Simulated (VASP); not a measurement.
# W8S15 (a cell with a defect) in VASP: a series of runs

The runs below take W8S15 (a cell with a defect) through relaxation of the atoms, single point, with PBEsol, LDA.

Program: VASP 6.6.1. These are calculated values, not measurements. Logs are shortened: lines on timing, memory, paths and dates and some standing lists are left out, and cuts for length are marked.

## 1. The crystal as given

The cell holds a defect, 23 atoms: a = 6.306 Å, b = 6.306 Å, c = 12.323 Å, α = 90.00°, β = 90.00°, γ = 120.00°.

## 2. Relaxation of the atoms, PBEsol, collinear spin, ferromagnetic start (atoms moved at random, drawn with an rms of 0.05 Å)

Input file INCAR:

```
PREC = Accurate
ENCUT = 350
EDIFF = 1E-5
ISMEAR = 0
SIGMA = 0.03
LREAL = Auto
LASPH = True
NELM = 120
ALGO = Normal
ISIF = 2
LWAVE = False
LCHARG = False
ISPIN = 2
MAGMOM = 0 0 0 0 0.33 0.33 0.33 0 0 0 0 0 0 0 0 0 0 0 0 0 0 0 0
LORBIT = 11
NUPDOWN = 1
LMAXMIX = 4
GGA = PS
IBRION = 2
NSW = 60
EDIFFG = -0.03
NELECT = 203.0
ISYM = 0
KPAR = 4
```

Input file KPOINTS:

```
Automatic mesh
0
Gamma
  3 3 2
```

Input file POSCAR:

```
W8S15
1.0
    6.3064000000      0.0000000000      0.0000000000
   -3.1532000000      5.4615026064      0.0000000000
    0.0000000000      0.0000000000     12.3230000000
W S
8 15
Direct
    0.1739680000      0.3382660000      0.2537010000
    0.1650400000      0.8328900000      0.2507860000
    0.6625940000      0.3254040000      0.2505800000
    0.6648800000      0.8320310000      0.2458820000
    0.3260850000      0.1649300000      0.7468340000
    0.3358740000      0.6701100000      0.7510660000
    0.8422530000      0.1751390000      0.7534410000
    0.8221030000      0.6583370000      0.7509120000
    0.1626640000      0.8346920000      0.6252120000
    0.6659480000      0.3262050000      0.6224680000
    0.6678760000      0.8349800000      0.6226010000
    0.3308350000      0.1545790000      0.1222790000
    0.3232440000      0.6609930000      0.1237070000
    0.8392000000      0.1739420000      0.1197810000
    0.8407850000      0.6716840000      0.1206990000
    0.1671980000      0.3330270000      0.8790730000
    0.1638730000      0.8383230000      0.8764590000
    0.6662740000      0.3331410000      0.8777070000
    0.6683440000      0.8324130000      0.8773910000
    0.3327610000      0.1659960000      0.3775670000
    0.3361530000      0.6722560000      0.3802060000
    0.8271250000      0.1748010000      0.3803310000
    0.8259900000      0.6578440000      0.3820620000
```

Potentials or basis: VASP PAW PBE potentials, release 64 (W_sv, S).

Command:

```
cat potpaw_PBE.64/W_sv/POTCAR potpaw_PBE.64/S/POTCAR > POTCAR
mpirun -np 4 vasp_std > vasp.out
```

OUTCAR:

```text
PREC = Accurate
   ENCUT = 350
   EDIFF = 1E-5
   ISMEAR = 0
   LREAL = Auto
   LASPH = True
   NELM = 120
   ISIF = 2
   ISPIN = 2
   LORBIT = 11
   NUPDOWN = 1
   GGA = PS
   IBRION = 2
   NSW = 60
   EDIFFG = -0.03
   NELECT = 203.0
   ISYM = 0

 ion  position               nearest neighbor table
   1  0.174  0.338  0.254-  20 2.37  13 2.38  21 2.40  22 2.46  14 2.46  12 2.47   4 3.11   3 3.12
                             2 3.15   2 3.16   3 3.19   4 3.20
   2  0.165  0.833  0.251-  12 2.37  13 2.39  15 2.39  20 2.40  21 2.41  23 2.46   3 3.12   1 3.15
                             4 3.15   4 3.16   1 3.16   3 3.18
   3  0.663  0.325  0.251-  22 2.35  20 2.39  12 2.40  14 2.41  23 2.43  15 2.48   4 3.12   2 3.12
                             1 3.12   2 3.18   1 3.19   4 3.19
   4  0.665  0.832  0.246-  13 2.40  15 2.40  14 2.43  21 2.44  23 2.48  22 2.50   1 3.11   3 3.12
                             2 3.15   2 3.16   3 3.19   1 3.20
   5  0.326  0.165  0.747-   9 2.35  17 2.39  10 2.41  16 2.42  18 2.46   7 3.09   8 3.12   6 3.15
                             6 3.16   8 3.19   7 3.22
   6  0.336  0.670  0.751-  19 2.39  11 2.41   9 2.41  17 2.42  16 2.42   8 3.10   7 3.12   5 3.15
                             5 3.16   7 3.19   8 3.20
   7  0.842  0.175  0.753-  16 2.36  18 2.38  10 2.41  19 2.42  11 2.46   5 3.09   8 3.11   6 3.12
                             6 3.19   8 3.20   5 3.22
   8  0.822  0.658  0.751-  18 2.37  19 2.37  11 2.40  10 2.41   9 2.42  17 2.43   6 3.10   7 3.11
                             5 3.12   5 3.19   7 3.20   6 3.20
   9  0.163  0.835  0.625-   5 2.35   6 2.41   8 2.42
  10  0.666  0.326  0.622-   5 2.41   8 2.41   7 2.41
  11  0.668  0.835  0.623-   8 2.40   6 2.41   7 2.46
  12  0.331  0.155  0.122-   2 2.37   3 2.40   1 2.47
  13  0.323  0.661  0.124-   1 2.38   2 2.39   4 2.40
  14  0.839  0.174  0.120-   3 2.41   4 2.43   1 2.46
  15  0.841  0.672  0.121-   2 2.39   4 2.40   3 2.48
  16  0.167  0.333  0.879-   7 2.36   5 2.42   6 2.42
  17  0.164  0.838  0.876-   5 2.39   6 2.42   8 2.43
  18  0.666  0.333  0.878-   8 2.37   7 2.38   5 2.46
  19  0.668  0.832  0.877-   8 2.37   6 2.39   7 2.42
  20  0.333  0.166  0.378-   1 2.37   3 2.39   2 2.40
  21  0.336  0.672  0.380-   1 2.40   2 2.41   4 2.44
  22  0.827  0.175  0.380-   3 2.35   1 2.46   4 2.50
  23  0.826  0.658  0.382-   3 2.43   2 2.46   4 2.48

IMPORTANT INFORMATION: All symmetrisations will be switched off!
NOSYMM: (Re-)initialisation of all symmetry stuff for point group C_1.

----------------------------------------------------------------------------------------

                                     Primitive cell

  volume of cell :     424.4339

  direct lattice vectors                    reciprocal lattice vectors
     6.306400000  0.000000000  0.000000000     0.158569073  0.091549897  0.000000000
    -3.153200000  5.461502606  0.000000000     0.000000000  0.183099794  0.000000000
     0.000000000  0.000000000 12.323000000     0.000000000  0.000000000  0.081149071

  length of vectors
     6.306400000  6.306400000 12.323000000     0.183099794  0.183099794  0.081149071

  position of ions in fractional coordinates (direct lattice)
     0.173968000  0.338266000  0.253701000
     0.165040000  0.832890000  0.250786000
     0.662594000  0.325404000  0.250580000
     0.664880000  0.832031000  0.245882000
     0.326085000  0.164930000  0.746834000
     0.335874000  0.670110000  0.751066000
[... 15 lines left out ...]
     0.827125000  0.174801000  0.380331000
     0.825990000  0.657844000  0.382062000

  ion indices of the primitive-cell ions
   primitive index   ion index
                 1           1
                 2           2
                 3           3
                 4           4
                 5           5
                 6           6
[... 15 lines left out ...]
                22          22
                23          23

----------------------------------------------------------------------------------------

 KPOINTS: Automatic mesh

Automatic generation of k-mesh.
 Grid dimensions read from file:
 generate k-points for:    3    3    2

 Generating k-lattice:

  Cartesian coordinates                     Fractional coordinates (reciprocal lattice)
     0.052856358  0.030516632  0.000000000     0.333333333  0.000000000  0.000000000
     0.000000000  0.061033265  0.000000000     0.000000000  0.333333333  0.000000000
     0.000000000  0.000000000  0.040574535     0.000000000  0.000000000  0.500000000

  Length of vectors
     0.061033265  0.061033265  0.040574535

[... 46 lines left out ...]
   POTIM  = 0.5000    time-step for ionic-motion
   TEBEG  =    0.0;   TEEND  =   0.0 temperature during run
   PSTRESS=    0.0 pullay stress
   NELECT =     203.0000    total number of electrons
   NUPDOWN=       1.0000    fix difference up-down
   EMIN   =  10.00;   EMAX   =-10.00  energy-range for DOS
   EFERMI =   0.00;   METHOD = LEGACY
   ISMEAR =     0;   SIGMA  =   0.03  broadening in eV -4-tet -1-fermi 0-gaus
   EFERMI_NEDOS =   21; number of points for ismear=-14 and -15
   IALGO  =     38    algorithm
   IMIX   =      4    mixing-type and parameters
     AMIX     =   0.40;   BMIX     =  1.00
     AMIX_MAG =   1.60;   BMIX_MAG =  1.00
  volume/ion in A,a.u.               =      18.45       124.53
  Fermi-wavevector in a.u.,A,eV,Ry     =   1.280276  2.419370 22.301386  1.639106
  Thomas-Fermi vector in A             =   2.412713
   LORBIT       =     11    0 simple, 1 ext, 2 COOP (PROOUT), +10 PAW based schemes
   GGA     = PS    functional components
   LHFCALC =     F    Hartree Fock is set to
   AEXX    =    0.0000 exact exchange contribution
   IVDW    =     0    specifies the selected vdW correction
   LEPSILON=     F    determine dielectric tensor
   LRPA    =     F    only Hartree local field effects (RPA)
 conjugate gradient relaxation of ions
 spin polarized calculation
 Gauss-broadening in eV      SIGMA  =   0.03
  energy-cutoff  :      350.00
  volume of cell :      424.43
 maximum number of plane-waves:      6374
 NGX is ok and might be reduce to    40
   NGX = 19   NGY = 19   NGZ = 37

--------------------------------------- Ionic step        1  -------------------------------------------

 number of electron     203.0000002 magnetization       0.9999886

 Free energy of the ion-electron system (eV)
  ---------------------------------------------------
  ext. energy  EPLUGINS =         0.00000000
  ---------------------------------------------------
  free energy    TOTEN  =      -186.35533100 eV

  energy without entropy =     -186.35130884  energy(sigma->0) =     -186.35331992

------------------------ aborting loop because EDIFF is reached ----------------------------------------

  FORCE on cell =-STRESS in cart. coord.  units (eV):
  Direction    XX          YY          ZZ          XY          YZ          ZX
  --------------------------------------------------------------------------------------
  -------------------------------------------------------------------------------------
  Total        1.7448337      1.8428284      5.9186827     -0.4237243     -0.5407879      1.7885182
  in kB        6.5864971      6.9564133     22.3421794     -1.5994986     -2.0413969      6.7514000
  external PRESSURE =      11.9616966 kB  Pullay stress =       0.0000000 kB
[... 152 lines left out ...]
  FREE ENERGIE OF THE ION-ELECTRON SYSTEM (eV)
  ---------------------------------------------------
  free  energy   TOTEN  =      -186.7519973729 eV

  energy  without entropy=     -186.7477057882  energy(sigma->0) =     -186.74985158

[... ionic steps 4 to 9 ...]

--------------------------------------- Ionic step       10  -------------------------------------------

 number of electron     203.0000010 magnetization       1.0000000

------------------------ aborting loop because EDIFF is reached ----------------------------------------
[... 109 lines left out ...]
--------------------------------------- Ionic step       12  -------------------------------------------

 number of electron     203.0000010 magnetization       1.0000000

 Free energy of the ion-electron system (eV)
  ---------------------------------------------------
  ext. energy  EPLUGINS =         0.00000000
  ---------------------------------------------------
  free energy    TOTEN  =      -186.83709977 eV

  energy without entropy =     -186.83322967  energy(sigma->0) =     -186.83516472

 E-fermi :   7.4569     XC(G=0): -10.9403

 val. band max:        7.8964686412   @ k =   0.0000   0.3333   0.5000
 cond. band min:       7.7105170978   @ k =   0.3333   0.3333   0.0000
 fundamental gap:     -0.1859515434
 Fermi energy:         7.9053277460

 spin component 1

 k-point     1 :       0.0000    0.0000    0.0000
  band No.  band energies     occupation
      1     -67.8643      1.00000
      2     -67.8468      1.00000
      3     -67.8462      1.00000
      4     -67.8384      1.00000
      5     -67.2609      1.00000
      6     -67.0184      1.00000
[... 1149 lines left out ...]
    112       8.9220      0.00000
    113       8.9372      0.00000
 Fermi energy:         7.4568973971

 spin component 2

 k-point     1 :       0.0000    0.0000    0.0000
  band No.  band energies     occupation
      1     -67.8486      1.00000
      2     -67.8319      1.00000
      3     -67.8315      1.00000
      4     -67.8154      1.00000
      5     -67.2599      1.00000
      6     -66.9328      1.00000
[... 1149 lines left out ...]
    112       8.9548      0.00000
    113       8.9670      0.00000
 [bands above 113 left out]

------------------------ aborting loop because EDIFF is reached ----------------------------------------

  FORCE on cell =-STRESS in cart. coord.  units (eV):
  Direction    XX          YY          ZZ          XY          YZ          ZX
  --------------------------------------------------------------------------------------
  -------------------------------------------------------------------------------------
  Total        4.0772086      4.7588364     12.9514367     -0.0006453      0.0629305     -0.0331456
  in kB       15.3908785     17.9639256     48.8898182     -0.0024359      0.2375536     -0.1251197
  external PRESSURE =      27.4148741 kB  Pullay stress =       0.0000000 kB
[... 38 lines left out ...]
  FREE ENERGIE OF THE ION-ELECTRON SYSTEM (eV)
  ---------------------------------------------------
  free  energy   TOTEN  =      -186.8370997749 eV

  energy  without entropy=     -186.8332296653  energy(sigma->0) =     -186.83516472

 reached required accuracy - stopping structural energy minimisation

 total charge

# of ion       s       p       d       tot
------------------------------------------
    1        2.326   6.337   3.440  12.104
    2        2.327   6.338   3.441  12.106
    3        2.327   6.338   3.441  12.106
    4        2.327   6.338   3.441  12.106
    5        2.322   6.302   3.415  12.039
    6        2.321   6.302   3.422  12.045
[... 15 lines left out ...]
   22        1.355   2.354   0.000   3.710
   23        1.356   2.351   0.000   3.707
--------------------------------------------------
tot         38.884  85.955  27.450 152.289

 magnetization (x)

# of ion       s       p       d       tot
------------------------------------------
    1        0.002   0.001   0.048   0.050
    2        0.002   0.000   0.029   0.031
    3        0.002   0.000   0.029   0.032
    4        0.002   0.000   0.030   0.032
    5        0.002   0.004   0.176   0.183
    6        0.003   0.005   0.214   0.221
[... 15 lines left out ...]
   22        0.000   0.002   0.000   0.002
   23        0.000  -0.001   0.000  -0.000
--------------------------------------------------
tot          0.020   0.030   0.703   0.753
```

Wall time 34 min (4 MPI ranks of Intel Xeon Platinum 8488C (Sapphire Rapids), shared host); peak memory 0.67 GiB.

Results:

| Item | Value |
| --- | --- |
| Free energy | -186.8371 eV |
| Energy gained by relaxing | 20.9 meV/atom |
| Ionic steps | 12 |
| Largest force after relaxing | 0.028 eV/Å |
| Net moment | 1.00 μB per cell |
| Site moments | W +0.05, +0.03, +0.18, +0.22, +0.00; S +0.00, -0.00, +0.01 μB |
| Valence electrons inside the program's atomic spheres | W 12.10, 12.11, 12.04; S 3.71, 3.72 |

Forces in eV/Å, atoms in the order of the input:
```
W   -0.005  0.004  0.001
W    0.001  0.010  0.010
W    0.002  0.000 -0.008
W   -0.012 -0.006  0.023
W    0.000 -0.004 -0.001
W    0.006  0.003 -0.002
W   -0.015  0.003 -0.024
W    0.009  0.012 -0.021
S    0.004 -0.004  0.004
S   -0.003 -0.012  0.001
S   -0.010 -0.002  0.000
S    0.008  0.008  0.013
S    0.003 -0.015  0.016
S    0.006 -0.009 -0.002
S    0.009  0.003 -0.007
S    0.002 -0.003 -0.005
S   -0.001 -0.004  0.003
S    0.008  0.011  0.005
S    0.003 -0.004  0.010
S   -0.010  0.012 -0.001
S    0.008  0.010 -0.014
S   -0.008 -0.015  0.001
S   -0.005  0.002 -0.001
```

Step by step:
```csv
step,energy change (eV),largest force (eV/Å),pressure (GPa)
1,0.0000,1.7124,1.20
2,-0.3589,1.0584,2.53
3,-0.3967,0.4339,2.08
4,-0.4581,0.2351,2.70
5,-0.4605,0.2449,2.85
6,-0.4740,0.1523,2.90
7,-0.4740,0.1603,2.90
8,-0.4791,0.1081,2.77
9,-0.4791,0.1206,2.75
10,-0.4813,0.0673,2.69
11,-0.4813,0.0558,2.69
12,-0.4818,0.0281,2.74
```

Final structure:
```cif
data_structure
_symmetry_space_group_name_H-M 'P 1'
_symmetry_Int_Tables_number 1
_cell_length_a 6.3064
_cell_length_b 6.3064
_cell_length_c 12.3230
_cell_angle_alpha 90.000
_cell_angle_beta 90.000
_cell_angle_gamma 120.000
_cell_volume 424.43
loop_
_atom_site_label
_atom_site_type_symbol
_atom_site_fract_x
_atom_site_fract_y
_atom_site_fract_z
_atom_site_occupancy
W1 W 0.16608 0.33296 0.25051 1
W2 W 0.16550 0.83252 0.25078 1
W3 W 0.66558 0.33286 0.25089 1
W4 W 0.66594 0.83305 0.25079 1
W5 W 0.32738 0.16909 0.75083 1
W6 W 0.32954 0.66144 0.75125 1
W7 W 0.83959 0.16896 0.75099 1
W8 W 0.83240 0.66713 0.75049 1
S1 S 0.16393 0.83259 0.62404 1
S2 S 0.66634 0.33437 0.62449 1
S3 S 0.66645 0.83257 0.62410 1
S4 S 0.33238 0.16569 0.12344 1
S5 S 0.33282 0.66685 0.12341 1
S6 S 0.83222 0.16642 0.12357 1
S7 S 0.83209 0.66601 0.12388 1
S8 S 0.16617 0.33433 0.87803 1
S9 S 0.17029 0.83620 0.87608 1
S10 S 0.66294 0.32833 0.87563 1
S11 S 0.66349 0.83605 0.87612 1
S12 S 0.33227 0.16574 0.37784 1
S13 S 0.33238 0.66604 0.37788 1
S14 S 0.83293 0.16663 0.37781 1
S15 S 0.83234 0.66616 0.37789 1
```

Caveat: the k mesh is coarse (spacing up to 0.38 Å⁻¹), so the values aren't converged; the cell is charged against a uniform background, so pressure and absolute levels hang on convention; the PAW data sets were made with another functional, which shifts forces and pressure a little; the total moment is fixed, so each spin has its own Fermi level. Spin-orbit coupling is left out, which matters for the levels of W.

## 3. Single point, PBEsol, collinear spin, ferromagnetic start

Input file INCAR:

```
PREC = Accurate ; ENCUT = 350
EDIFF = 1E-5 ; ISMEAR = 0
SIGMA = 0.03 ; LREAL = Auto
LASPH = True ; NELM = 120
ALGO = Normal ; ISIF = 2
LWAVE = False ; LCHARG = False
ISPIN = 2 ; MAGMOM = 0 0 0 0 0.33 0.33 0.33 0 0 0 0 0 0 0 0 0 0 0 0 0 0 0 0
LORBIT = 11 ; LMAXMIX = 4
GGA = PS ; NELECT = 203.0
ISYM = 0 ; KPAR = 4
```

KPOINTS is that of step 2.

Input file POSCAR:

```
W8S15                                   
1.0
    6.3064000000      0.0000000000      0.0000000000
   -3.1532000000      5.4615026064      0.0000000000
    0.0000000000      0.0000000000     12.3230000000
  W               S             
     8    15
Direct
     0.1660811711087131    0.3329559054630848    0.2505053627364316
     0.1655030209964350    0.8325240512562807    0.2507804300183594
     0.6655847033889354    0.3328591390000241    0.2508878372242591
     0.6659446322495615    0.8330478607582199    0.2507903416367087
     0.3273848891878560    0.1690912815366009    0.7508284041482417
     0.3295354348070829    0.6614372190714957    0.7512527004500994
     0.8395881109306005    0.1689626972215315    0.7509939034046762
     0.8324008959807951    0.6671264284998665    0.7504910355391373
     0.1639286123387271    0.8325899093833325    0.6240360195005853
     0.6663412929001398    0.3343687045047364    0.6244880054920083
     0.6664473194368852    0.8325749423755134    0.6241014155357283
     0.3323808586340449    0.1656943246718255    0.1234446737711514
     0.3328243180762905    0.6668500384608839    0.1234142170761966
     0.8322229303437838    0.1664227818039699    0.1235659685771599
     0.8320854299383073    0.6660083003671876    0.1238788096581976
     0.1661655220210583    0.3343262982558287    0.8780274740594110
     0.1702921154404340    0.8361966239352064    0.8760842363991439
     0.6629365719095525    0.3283336350431602    0.8756344753344453
     0.6634874180824596    0.8360452563778545    0.8761213585797579
     0.3322736682529920    0.1657392445511536    0.3778412803127942
     0.3323845703339819    0.6660437090810252    0.3778774149639607
     0.8329289076311696    0.1666260548004194    0.3778076182515055
     0.8323446060101818    0.6661585935807915    0.3778920173300434
```

Potentials or basis: VASP PAW PBE potentials, release 64 (W_sv, S).

Command:

```
cat potpaw_PBE.64/W_sv/POTCAR potpaw_PBE.64/S/POTCAR > POTCAR
mpirun -np 4 vasp_std > vasp.out
```

Run time: 5.6 min. Hardware: 4 MPI ranks of Intel Xeon Platinum 8488C (Sapphire Rapids), shared host; peak memory 0.66 GiB.

Results (log left out):

```
Free energy                                           : -186.8700 eV
Largest force                                         : 0.100 eV/Å
Band gap on the k mesh                                : none (metal or under the smearing width)
Net moment                                            : 0.36 μB per cell
Site moments                                          : W +0.00, -0.00, +0.07, +0.12; S -0.00, +0.00 μB
Valence electrons inside the program's atomic spheres : W 12.10, 12.11, 12.04; S 3.71, 3.72
```

Forces in eV/Å, atoms in the order of the input:
```
W    0.006  0.009 -0.002
W   -0.003  0.010  0.017
W   -0.001  0.002 -0.003
W   -0.016 -0.014  0.030
W   -0.004 -0.085 -0.033
W    0.010  0.083  0.004
W   -0.011 -0.083 -0.055
W    0.007  0.078 -0.057
S   -0.002 -0.007 -0.024
S   -0.002 -0.001 -0.035
S   -0.004 -0.004 -0.026
S    0.017  0.002 -0.082
S    0.003 -0.003 -0.079
S   -0.004 -0.014 -0.097
S    0.010  0.004 -0.064
S    0.000  0.006  0.042
S    0.024  0.000  0.046
S    0.008  0.006  0.063
S   -0.023  0.002  0.052
S    0.003  0.003  0.088
S    0.008  0.026  0.073
S   -0.022 -0.023  0.090
S   -0.003  0.003  0.055
```

Levels at points of the mesh, in eV from the Fermi level:
Spin up:
| k point | band 99 | band 100 | band 101 | band 102 | band 103 | band 104 | band 105 | band 106 |
| --- | --- | --- | --- | --- | --- | --- | --- | --- |
| (0.00, 0.00, 0.00) | -2.04 | -1.16 | -0.87 | 0.32 | 0.37 | 1.08 | 1.08 | 1.11 |
| (0.00, 0.00, 0.50) | -1.63 | -1.14 | -0.95 | 0.31 | 0.36 | 1.08 | 1.08 | 1.11 |
Spin down:
```
           k point  band 99  band 100  band 101  band 102  band 103  band 104
(0.00, 0.00, 0.00)    -2.01     -1.10     -0.84      0.42      0.42      1.08
(0.00, 0.00, 0.50)    -1.62     -1.10     -0.91      0.41      0.41      1.08
```

Caveat: the k mesh is coarse (spacing up to 0.38 Å⁻¹), so the values aren't converged; the cell is charged against a uniform background, so pressure and absolute levels hang on convention; the PAW data sets were made with another functional, which shifts forces and pressure a little.

(Part 1 of 2 ends here.)
